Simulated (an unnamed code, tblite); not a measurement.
## A script for CaZn₂Sb₂ (GFN2-xTB)

These are simulated results from tblite 0.8.0, not measurements. The cell began as a measured structure and was relaxed with r2SCAN in plane waves (unnamed code). All runs are without spin polarisation.

Space group P-3m1 (No. 164), trigonal; a = 4.441 Å, c = 7.460 Å in the conventional setting, 25.48 Å³ an atom. Ca is surrounded by 6 Sb at 3.21 Å; Zn is surrounded by 4 Sb at 2.69–2.79 Å; Sb is surrounded by 4 Zn at 2.69–2.79 Å and 3 Ca at 3.21 Å.

tblite solves periodic systems at the zone centre alone, so the script builds a cluster of 3×3×2 conventional cells (90 atoms), which folds in a coarse mesh of k points.

run.py reads:

```python
import json
from ase import Atoms
from ase.build import make_supercell
from ase.units import Bohr, GPa, Hartree
from tblite.interface import Calculator

atoms = Atoms(['Ca', 'Zn', 'Zn', 'Sb', 'Sb'],
              cell=[[4.44100562, 0.0, 0.0], [-2.22050281, 3.84602369, 0.0], [0.0, 0.0, 7.45970442]],
              scaled_positions=[[0.0, 0.0, 0.0], [0.333333333, 0.666666667, 0.632085201], [0.666666667, 0.333333333, 0.367914799], [0.333333333, 0.666666667, 0.258563475], [0.666666667, 0.333333333, 0.741436525]],
              pbc=True)
cluster = make_supercell(atoms, [[3, 0, 0], [0, 3, 0], [0, 0, 2]])
calc = Calculator('GFN2-xTB', cluster.numbers, cluster.positions / Bohr, lattice=cluster.cell[:] / Bohr, periodic=cluster.pbc)
calc.set('temperature', 0.02 / Hartree)
calc.set('max-iter', 150)
res = calc.singlepoint()
levels = res.get('orbital-energies') * Hartree
nv = round(res.get('orbital-occupations').sum() / 2)
cells = len(cluster) // len(atoms)
out = {'energy_per_cell': res.get('energy') * Hartree / cells, 'homo': levels[nv - 1], 'lumo': levels[nv],
       'stress': (-res.get('virial') * Hartree / cluster.get_volume() / GPa).tolist(), 'charges': res.get('charges')[:len(atoms)].tolist(), 'electrons': 2 * nv / cells}
json.dump(out, open('results.json', 'w'))
for key, value in out.items():
    print(key, value)
```

Command: `python run.py`.

Output:

```
------------------------------------------------------------
  cycle        total energy    energy error   density error
------------------------------------------------------------
      1     -101.4249440447  -1.0173837E+02   5.0934080E-01
      2     -96.50822208808   4.9167220E+00   6.2922866E-01
      3     -111.1970853055  -1.4688863E+01   2.5244094E-01
      4     -106.7863477639   4.4107375E+00   4.1769001E-01
      5     -110.2461598593  -3.4598121E+00   2.3294508E-01
      6     -111.4394736362  -1.1933138E+00   2.1342824E-01
      7     -112.4857277056  -1.0462541E+00   1.2520417E-01
      8     -112.4659145679   1.9813138E-02   2.0667736E-01
      9     -112.7014056716  -2.3549110E-01   1.5012163E-01
     10     -112.8424676627  -1.4106199E-01   8.2367317E-02
     11     -113.0179485867  -1.7548092E-01   2.9652518E-02
     12     -113.0284806879  -1.0532101E-02   2.7346232E-02
     13     -113.0231389957   5.3416923E-03   3.3022269E-02
     14     -113.0232244344  -8.5438745E-05   3.2892105E-02
     15     -113.0234190038  -1.9456942E-04   3.0849762E-02
     16     -113.0231618100   2.5719380E-04   3.1016084E-02
     17     -113.0230844616   7.7348436E-05   2.8099058E-02
     18     -113.0227150392   3.6942239E-04   2.7710450E-02
     19     -113.0229042871  -1.8924793E-04   2.7500175E-02
     20     -113.0240356910  -1.1314039E-03   2.6320033E-02
     21     -113.0294749791  -5.4392880E-03   2.1964979E-02
     22     -113.0308335896  -1.3586106E-03   2.1019653E-02
     23     -113.0315621712  -7.2858160E-04   1.9933224E-02
     24     -113.0365877589  -5.0255877E-03   1.5036000E-02
     25     -113.0406736148  -4.0858559E-03   1.0738223E-02
     26     -113.0412625668  -5.8895200E-04   1.0374774E-02
     27     -113.0407001538   5.6241305E-04   1.0598825E-02
     28     -113.0407013961  -1.2422692E-06   1.0482470E-02
     29     -113.0419156912  -1.2142951E-03   9.6827536E-03
     30     -113.0437951687  -1.8794775E-03   8.3984043E-03
     31     -113.0439006440  -1.0547527E-04   8.3441372E-03
     32     -113.0447492005  -8.4855652E-04   7.7110377E-03
     33     -113.0469625490  -2.2133485E-03   5.1855266E-03
     34     -113.0476867583  -7.2420929E-04   3.0676747E-03
     35     -113.0477473941  -6.0635778E-05   2.6323753E-03
     36     -113.0477321018   1.5292288E-05   2.9321132E-03
     37     -113.0477239981   8.1036595E-06   2.6484094E-03
     38     -113.0477596668  -3.5668646E-05   2.1521281E-03
     39     -113.0478278108  -6.8143988E-05   1.6254234E-03
     40     -113.0478093636   1.8447175E-05   1.9908409E-03
     41     -113.0478067022   2.6613892E-06   2.1922696E-03
     42     -113.0478273601  -2.0657927E-05   1.5936179E-03
     43     -113.0478485393  -2.1179170E-05   3.2237302E-04
     44     -113.0478527424  -4.2030881E-06   2.2431545E-04
     45     -113.0478543817  -1.6393109E-06   1.2134199E-04
     46     -113.0478544111  -2.9361360E-08   1.1793468E-04
     47     -113.0478557890  -1.3779641E-06   1.9871772E-04
     48     -113.0478557800   9.0641947E-09   1.8979718E-04
     49     -113.0478557659   1.4072654E-08   2.2358058E-04
     50     -113.0478556523   1.1357710E-07   1.2830883E-04
     51     -113.0478556750  -2.2657701E-08   1.0952365E-04
     52     -113.0478557400  -6.5045441E-08   9.9899988E-05
     53     -113.0478557302   9.7977733E-09   1.0153502E-04
     54     -113.0478555806   1.4959728E-07   1.5558468E-04
     55     -113.0478558918  -3.1122842E-07   7.4159628E-05
     56     -113.0478558956  -3.7149164E-09   3.9779329E-05
     57     -113.0478559010  -5.4331366E-09   4.4145429E-05
     58     -113.0478558976   3.3926568E-09   3.6654307E-05
     59     -113.0478557338   1.6382221E-07   7.6336862E-05
     60     -113.0478558037  -6.9957423E-08   5.9241485E-05
     61     -113.0478557680   3.5764401E-08   6.4004597E-05
     62     -113.0478556565   1.1145430E-07   7.0682254E-05
     63     -113.0478558469  -1.9042875E-07   3.5707544E-05
     64     -113.0478558647  -1.7751262E-08   3.1938374E-05
     65     -113.0478558635   1.1939392E-09   3.4596097E-05
     66     -113.0478558383   2.5224139E-08   4.5716953E-05
     67     -113.0478558283   9.9647082E-09   3.7475921E-05
     68     -113.0478557536   7.4726287E-08   5.6209619E-05
     69     -113.0478559215  -1.6790746E-07   1.5118613E-05
------------------------------------------------------------

energy_per_cell -170.89938037259532
homo -14.597855955702034
lumo -9.864956362658305
stress [[-13.668776294818777, -9.855179052702485e-05, -1.9560849525226094e-05], [-9.855179052659544e-05, -13.668889352624861, -2.8101239016250698e-05], [-1.9560849525409097e-05, -2.8101239016431793e-05, -13.542614981650562]]
charges [0.9020025660633175, 0.5126783246164606, 0.5126701348359369, -0.9636914246204927, -0.9637305421693659]
electrons 16.0
```

The cycle table is in hartree for the whole cluster, and the lines after it are in eV (the energy for one cell). The printed stress is in GPa and positive in compression, and the pressure is its mean diagonal.

GFN2-xTB gives a gap of 4.73 eV. On the same cell, plane-wave PBE (unnamed code, 6×6×4 k points and the special points) gives no gap (an overlap of 0.19 eV at the points read) and r2SCAN a gap of 0.14 eV; on shared hosts these took about 11 and 24 core-seconds on the 5-atom cell. Spin-orbit coupling, left out in all these runs, can cut or reorder the gap by tenths of an eV, up to about 1 eV with Pb or Bi. It shows a gap where PBE has none, though the cluster may miss the k points where PBE's bands overlap. xTB was fitted to molecules, so gaps, charges and pressures of solids can be far off, and the gap also depends on the size of the cluster.

The pressure on this cell is -13.6 GPa (positive in compression).

xTB was fitted mostly to molecules, and a small cluster samples few k points, so gaps, pressures and kinks along a curve can be far from a solid's.

Spin-orbit coupling is left out, which matters wherever the heavy atoms make up the band edges.
